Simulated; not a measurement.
Input and command of a calculation (plane waves; scalar-relativistic PAW potentials unless the input names others):

```yaml
crystal:
  lattice:
    - [3.2114445667, 0.0, 0.0]
    - [0.0, 3.8585364178, 0.0]
    - [0.0, 0.0, 6.8665298842]
  atoms:
    - { symbol: Cu, position: [0.0, 0.5, 0.4674741883] }
    - { symbol: Cu, position: [0.5, 0.0, 0.5325258117] }
    - { symbol: Te, position: [0.0, 0.0, 0.2240157032] }
    - { symbol: Te, position: [0.5, 0.5, 0.7759842968] }
basis:
  ecutwfc: 420
kpoints:
  mp_grid: { grid: [14, 10, 6] }
hamiltonian:
  xc: lda
scf:
  occupations: { method: gaussian, width: 0.1 }
  mixing: { algorithm: anderson, beta: 1.5, ndim: 1, preconditioner: none }
  max_iter: 80
output:
  forces: true
  eigenvalues: true
  stress: true
```

```bash
dft run input.yaml --threads 1 --pin off --max-ram 2560MiB --backend cpu --events-out ev --progress --plain --runs-dir out
```

Question: What is wrong with this input?

Answer: The program refuses it, because of mixing far too strong (scf.mixing: not typed → {"algorithm": "anderson", "beta": 1.5, "ndim": 1, "preconditioner": "none"}). Without that key it is accepted.

Abridged log:
```
Error: invalid value for `scf.mixing.beta`: must be finite and in (0, 1]; got 1.5
```